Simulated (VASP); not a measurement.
Ac under changes of volume

One of the cells (38.201 Å³/atom); the others are scaled copies at fixed shape and fractional positions:

```
CELL_PARAMETERS angstrom
0.00000 2.67309 2.67309
2.67309 0.00000 2.67309
2.67309 2.67309 0.00000
ATOMIC_POSITIONS crystal
Ac 0.00000 0.00000 0.00000
```

- Program: VASP 6.6.1
- Functional: PBE
- Potentials or basis: VASP PAW PBE potentials, release 64 (Ac)
- Cutoff: 520 eV
- k mesh: 9 × 9 × 9
- Occupations: fermi-dirac, width 0.05 eV
- Spin: no spin polarisation

| volume (Å³/atom) | energy over the lowest point (meV/atom) | pressure (GPa) |
| --- | --- | --- |
| 35.953 | ? | ? |
| 36.702 | 102.62 | 7.2 |
| 38.201 | 44.29 | 5.5 |
| 38.950 | 20.60 | 4.8 |
| 39.699 | 0.00 | 4.1 |

Task: What does the run at 35.953 Å³/atom give?

Result: Energy over the lowest point 138.20 meV/atom; pressure 8.1 GPa.

Worked out: A Birch-Murnaghan fit of order 2 (a polynomial in V^(-2/3)) to the other rows has no minimum within the range. It gives 137.80 meV/atom at 35.953 Å³/atom, against the run's 138.20, and -dE/dV = 8.0 GPa, against 8.1.

Energies are extrapolated to zero smearing.

Time and hardware: 4 timed runs behind this (PBE equation of state) needed 12 to 13 s of wall time each, on one MPI rank of Intel Xeon Platinum 8559C (Emerald Rapids). Launch command: `mpirun -np 1 vasp_std > vasp.out`. The hosts were shared, so the times are rough.
